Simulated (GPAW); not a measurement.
TiRh in GPAW: the effect of target pressure

The system is TiRh.

```
Rh Ti
1.0
     2.98800    0.00000    0.00000
     0.00000    2.98800    0.00000
     0.00000    0.00000    3.35000
Rh Ti
1 1
Cartesian
  0.0000 0.0000 0.0000
  1.4940 1.4940 1.6750
```

Alike in all runs:

| Property | Result |
| --- | --- |
| Program | GPAW 26.7.0 |
| Task | relaxation of cell and atoms |
| Functional | PBEsol |
| Potentials or basis | PAW data sets generated in the run's folder for this functional |
| Cutoff | 600 eV |
| Basis | pw |
| k mesh | 8 × 8 × 7 |
| Occupations | fermi-dirac, width 0.05 eV |
| Spin | no spin polarisation |

Each run relaxes the cell or the atoms first.

```csv
target pressure,target pressure,relaxed volume (Å³/atom)
0 GPa,-,14.49
2 GPa,2 GPa,14.35
5 GPa,5 GPa,14.16
10 GPa,10 GPa,13.87
20 GPa,20 GPa,?
30 GPa,30 GPa,12.95
```

Task: What does the run with target pressure 20 GPa give?

Result: Relaxed volume 13.37 Å³/atom.

Worked out: In Murnaghan's law V^(-B') rises as a straight line in P. The other rows fit best with B' = 4.3, V0 = 14.49 Å³/atom and B0 = 208 GPa, which gives 13.37 Å³/atom at 20 GPa, against the run's 13.37.

Caveats: the real-space grid changes only in steps as the cell moves.

Timing: 6 timed runs behind this (PBEsol cell relaxation; inputs of 2 atoms) took 3.2 to 5.9 min of wall time each (median 4.7 min), on one thread of Intel Xeon Platinum 8259CL (Skylake/Cascade Lake). The hosts were shared with other jobs, which can slow a run.
